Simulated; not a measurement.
# Ti2Sn (P6_3/mmc): phonons with PBE

Aim: the phonons of Ti2Sn with PBE.

All numbers are computed with an electronic-structure code; they aren't measurements. Logs are shortened: lines on timing, memory, paths and dates and some standing lists are left out, and cuts for length are marked.

## 1. The structure

It takes space group P6_3/mmc (No. 194, hexagonal). The conventional cell has a = 4.653 Å, b = 4.653 Å, c = 5.700 Å, α = 90.00°, β = 90.00°, γ = 120.00°. Sn (site symmetry -6m2) is surrounded by 11 Ti at 2.69 to 3.04 Å. Around Ti (site symmetry -3m) lie 8 Ti at 2.85 to 3.04 Å and 6 Sn at 3.04 Å. Ti (site symmetry -6m2) is surrounded by 5 Sn at 2.69 to 2.85 Å and 6 Ti at 3.04 Å.

## 2. Phonons, PBE

input.yaml

```yaml
crystal:
  lattice:
    - [4.653, 0.0, 0.0]
    - [-2.3265, 4.0296162038, 0.0]
    - [0.0, 0.0, 5.7]
  atoms:
    - { symbol: Sn, position: [0.6666666667, 0.3333333333, 0.75] }
    - { symbol: Sn, position: [0.3333333333, 0.6666666667, 0.25] }
    - { symbol: Ti, position: [0.0, 0.0, 0.5] }
    - { symbol: Ti, position: [0.0, 0.0, 0.0] }
    - { symbol: Ti, position: [0.6666666667, 0.3333333333, 0.25] }
    - { symbol: Ti, position: [0.3333333333, 0.6666666667, 0.75] }
hamiltonian:
  xc: pbe
  pseudopotentials: { kind: paw }
kpoints:
  mp_grid: { grid: [6, 6, 4] }
scf:
  occupations: { method: fermi_dirac, width: 0.05 }
phonons:
  method: dfpt
```

Potentials or basis: built-in PAW.

The run is started by

```bash
$ dft run input.yaml --threads 2 --pin off --max-ram 5632MiB --backend cpu --events-out ev --progress --plain --runs-dir out
```

Log:

```text
Warning: RAYON_NUM_THREADS=2 ignored (pool sized by the plan → 2); use --threads N
Engine: dft, aarch64-unknown-linux-gnu
Pseudopotentials: kind: paw
Pseudopotential: Sn, paw, valence charge 14, recommended cutoff 420 eV (normal), Sn.paw
Pseudopotential: Ti, paw, valence charge 12, recommended cutoff 420 eV (normal), Ti.paw
Functional definition: PBE
  parameter kappa = 0.804
  parameter beta = 0.06672455060314922
  exchange = pbe_x(kappa = kappa, mu = beta*pi^2/3)
  correlation = pbe_c(beta = beta)
Crystal: 6 atoms, lattice volume = 106.874 Å³
Basis set: ecut = 420 eV, 2125 PW (Γ), exchange–correlation on 64×64×80 points (8 copies of the dense FFT grid, shifted against one another)
Bands: 46, of which v1, the nominal top of the filled ones, is band 38 counted from 1 (37 counted from 0)
Symmetry: 24 space group operations
k-points: 47 of 144 (irreducible under 2 space group operations, time reversal used)
Non-local potential: Sn, projectors of the file, l = 0: 2, l = 1: 2, l = 2: 2, l = 3: 2
Non-local potential: Ti, projectors of the file, l = 0: 3, l = 1: 2, l = 2: 3, l = 3: 1
PAW form: soft (Blöchl's): semilocal exchange-correlation on the pseudo side does not see the compensation charge
PAW one-centre angular grid: Sn, 590 points (default); XC on 64 Gauss nodes
PAW one-centre angular grid: Ti, 590 points (default); XC on 64 Gauss nodes
Initial density: superposition of atomic densities (neutral atoms: chi_scale 0, normalization atom), corrected by the library's trained network
Initial wavefunctions: pseudopotential atomic-orbital guess
Functional: x = pbe(κ = 0.804, μ = 0.2195149727645171), c = pbe(β = 0.06672455060314922)
SCF iter   1: F=—  HF=-22048.977692 eV  |F-HF|=—  |Δ(HF+E_count)|=         —  Δρ=3.42e-3  dr2=1.82e-2  ethr=1.77e-3  ⟨swp⟩=6.6  Hψ=8801  notcnv=0
preconditioner: auto → Kerker (q_TF=auto, 2.578 Å⁻¹)  [metal: Δε(μ)=0.063 eV  Ē_g=12.403 eV  σ=0.050 eV  W_gap=0.30  n_scr=22 (ndim 8)  ℏωp=23.8 eV  f_vac=0.000  D(μ)=3.78/eV (n_scr^D=22)]
SCF iter   2: F=—  HF=-22048.977967 eV  |F-HF|=—  |Δ(HF+E_count)|=   2.75e-4  Δρ=1.55e-3  dr2=2.58e-3  ethr=2.39e-5  ⟨swp⟩=2.0  Hψ=2904  notcnv=0
SCF iter   3: F=—  HF=-22048.978080 eV  |F-HF|=—  |Δ(HF+E_count)|=   1.13e-4  Δρ=4.33e-4  dr2=1.54e-4  ethr=3.40e-6  ⟨swp⟩=2.0  Hψ=2589  notcnv=0
SCF iter   4: F=—  HF=-22048.978092 eV  |F-HF|=—  |Δ(HF+E_count)|=   1.22e-5  Δρ=1.23e-4  dr2=1.37e-5  ethr=2.03e-7  ⟨swp⟩=2.2  Hψ=3412  notcnv=0
SCF iter   5: F=—  HF=-22048.978086 eV  |F-HF|=—  |Δ(HF+E_count)|=   6.13e-6  Δρ=3.08e-5  dr2=6.14e-7  ethr=1.81e-8  ⟨swp⟩=2.6  Hψ=3805  notcnv=0
SCF iter   6: F=—  HF=-22048.978087 eV  |F-HF|=—  |Δ(HF+E_count)|=   9.03e-7  Δρ=7.79e-6  dr2=5.34e-8  ethr=8.08e-10  ⟨swp⟩=2.4  Hψ=3649  notcnv=0
SCF iter   7: F=—  HF=-22048.978087 eV  |F-HF|=—  |Δ(HF+E_count)|=   4.02e-9  Δρ=1.94e-6  dr2=3.31e-9  ethr=7.03e-11  ⟨swp⟩=3.0  Hψ=4325  notcnv=0
SCF iter   8: F=—  HF=-22048.978087 eV  |F-HF|=—  |Δ(HF+E_count)|=  6.69e-10  Δρ=5.05e-7  dr2=2.24e-10  ethr=4.36e-12  ⟨swp⟩=2.5  Hψ=3089  notcnv=0
SCF iter   9: F=—  HF=-22048.978087 eV  |F-HF|=—  |Δ(HF+E_count)|=  1.46e-11  Δρ=1.50e-7  dr2=2.06e-11  ethr=1.00e-12  ⟨swp⟩=2.1  Hψ=2851  notcnv=0
SCF iter  10: F=-22048.978087 eV  HF=-22048.978087 eV  |F-HF|=0.00e0  |Δ(HF+E_count)|=  3.64e-12  Δρ=3.24e-8  dr2=1.39e-12  ethr=1.00e-12  ⟨swp⟩=7.0  Hψ=8877  notcnv=0
SCF 1 converged in 10 iterations: F = -22048.978087 eV  dr2 = 1.39e-12
DFPT response loops at Γ: preconditioner auto → Kerker (q_TF=auto, 2.578 Å⁻¹) (partly filled bands, converged f_vac=0.000); β = 1.00, the filter's whole step (`scf.mixing.beta` (0.50) is not read by the response loops under this deck's `scf.mixing.preconditioner`; to damp them name `kerker` or `kerker_dos`, under which they read `scf.mixing.beta`, and type it under 1.00, their step now; both keys bind the ground state too); Broyden in place of MSR1
SCF converged after 10 iterations
Free energy (F): -22048.978087 eV
Harris-Foulkes:  -22048.978087 eV  (|F-HF|=0.00e0)
Internal energy: -22048.944488 eV  (E = F + TS)
E sigma→0 (E₀):  -22048.961287 eV
Entropy (-TS):   -0.033598 eV (-5.600 meV/atom)
Fermi energy:    14.713100 eV
--- Per-component energies (eV) ---
  E_band       = -627.815627
  E_kinetic    = 1474.625314
  E_local      = -4405.818909  (includes V_loc(G=0)·N_el)
  E_nonlocal   = -27.260408
  E_hartree    = 2211.370256
  E_xc         = -1158.158705
  E_vxc        = -685.023402  (∫ρ·V_xc dr)
  E_paw        = -12471.331433  (= ΣΔE_a)
  E_vpaw       = -1407.079250  (= ΣTr[D̂ρ^β])
  E_aug_tail   = 0.000505  (compensation charges beyond the density's cutoff)
  E_ewald      = -7672.371109
  E_smearing   = -0.033598  (= −TS)
  E_closure    = 0.000000  (closes the sum)
  Σ components = -22048.978087   (vs F -22048.978087, Δ=0.00e0)
--- Band table (eV; the first three rows and the last of 47) ---
  k-point 0: bands = ["-42.1780", "-42.1654", "-42.0343", "-41.9932", "-18.6154", "-18.5910", "-18.5055", "-18.5055", "-18.4649", "-18.4272", "-18.4272", "-18.3039", "-18.3039", "-18.2638", "-18.2638", "-18.0359", "-6.4875", "-6.4872", "-6.4437", "-6.4437", "-6.4176", "-6.4176", "-6.4126", "-6.4126", "-6.3958", "-6.3958", "4.6217", "7.4988", "10.3438", "11.4335", "11.4335", "12.8013", "12.8013", "13.2992", "13.4710", "13.4710", "13.8134", "13.8134", "15.5913", "15.5913", "15.9668", "16.1525", "16.7334", "16.7334", "16.7595", "16.7595"]
  k-point 1: bands = ["-42.1758", "-42.1669", "-42.0286", "-41.9995", "-18.6142", "-18.5965", "-18.4956", "-18.4956", "-18.4410", "-18.4410", "-18.4026", "-18.2957", "-18.2957", "-18.2683", "-18.2683", "-18.0998", "-6.4807", "-6.4804", "-6.4385", "-6.4385", "-6.4202", "-6.4202", "-6.4110", "-6.4110", "-6.3990", "-6.3990", "4.9235", "6.8642", "10.9050", "11.5240", "11.5240", "12.3440", "12.3440", "13.2624", "13.8206", "13.8206", "13.8801", "13.8801", "15.0423", "15.8269", "15.8269", "16.2013", "16.6920", "16.6920", "16.7369", "16.7369"]
  k-point 2: bands = ["-42.1710", "-42.1710", "-42.0144", "-42.0144", "-18.6073", "-18.6073", "-18.4700", "-18.4700", "-18.4700", "-18.4700", "-18.2804", "-18.2804", "-18.2804", "-18.2804", "-18.2522", "-18.2522", "-6.4737", "-6.4737", "-6.4280", "-6.4280", "-6.4280", "-6.4280", "-6.4058", "-6.4058", "-6.4058", "-6.4058", "5.7608", "5.7608", "11.8230", "11.8230", "11.8230", "11.8230", "12.1351", "12.1351", "13.9830", "13.9830", "13.9830", "13.9830", "15.3922", "15.3922", "16.3866", "16.3866", "16.3866", "16.3866", "16.7694", "16.7694"]
  k-point 46: bands = ["-42.1676", "-42.1663", "-42.0359", "-42.0005", "-18.6364", "-18.6148", "-18.5253", "-18.5064", "-18.4638", "-18.4350", "-18.3388", "-18.3024", "-18.2848", "-18.2693", "-18.2476", "-18.0976", "-6.4750", "-6.4731", "-6.4422", "-6.4372", "-6.4282", "-6.4264", "-6.4240", "-6.4185", "-6.4103", "-6.3991", "6.3117", "6.9787", "10.0178", "10.6507", "11.4008", "12.3131", "12.5104", "12.8038", "13.7991", "14.0556", "14.3386", "14.5884", "14.8266", "14.8944", "15.2968", "15.4818", "15.7570", "16.1864", "16.2906", "16.4576"]
--- Phonons (Γ-DFPT): 6 representative perturbations + reference, on 47 of 144 k-points (Σ response iterations 19) ---
  k mesh reduced under 2 symmetry operations, with k and −k counted as one. Each operation leaves every solved perturbation unchanged. A smaller set is not used because it would not reduce the number of displacements times k-points to solve
  ASR residual: 5.153e-4 → 0.000e0 eV/Å²; symmetrization residual: 2.153e-5 eV/Å²
  ASR residual per site (eV/Å²): 4.15e-5 4.15e-5 1.80e-4 1.80e-4 5.15e-4 5.15e-4
  Γ frequencies (cm⁻¹): -41.32 0.00 0.00 0.00 102.03 102.03 160.25 160.25 174.77 191.72 191.72 218.40 241.46 253.60 253.60 265.23 277.17 277.17
  non-analytic LO–TO correction: not included (Born effective charges unavailable; polar crystals: no LO–TO splitting at Γ)
```

Wall time 1.7 min (2 threads of Arm Neoverse V2, shared host); peak memory 1.1 GiB.

What came out:

```
Free energy                                             : -22048.9781 eV
Highest phonon frequency at Γ, LO-TO splitting left out : 277 cm⁻¹
Most unstable mode                                      : 41i cm⁻¹
```

Levels at points of the mesh, in eV from the Fermi level:
```
             k point  band 34  band 35  band 36  band 37  band 38  band 39  band 40  band 41  band 42  band 43
  (0.00, 0.00, 0.00)    -1.41    -1.24    -1.24    -0.90    -0.90     0.88     0.88     1.25     1.44     2.02
 (0.00, 0.00, -0.50)    -2.58    -0.73    -0.73    -0.73    -0.73     0.68     0.68     1.67     1.67     1.67
 (0.00, -0.50, 0.00)    -1.80    -1.79    -0.71    -0.61    -0.12     0.25     0.27     0.48     0.50     1.13
(0.00, -0.50, -0.50)    -2.30    -0.65    -0.65    -0.42    -0.42     0.26     0.26     0.69     0.69     1.37
 (-0.50, 0.00, 0.00)    -1.80    -1.79    -0.71    -0.61    -0.12     0.25     0.27     0.48     0.50     1.13
(-0.50, 0.00, -0.50)    -2.30    -0.65    -0.65    -0.42    -0.42     0.26     0.26     0.69     0.69     1.37
```

Phonon frequencies in cm⁻¹ (negative: imaginary):
| q point | frequencies |
| --- | --- |
| (0.000, 0.000, 0.000) | -41 0 0 0 102 102 160 160 175 192 192 218 241 254 254 265 277 277 |

Caveat: some modes are imaginary.
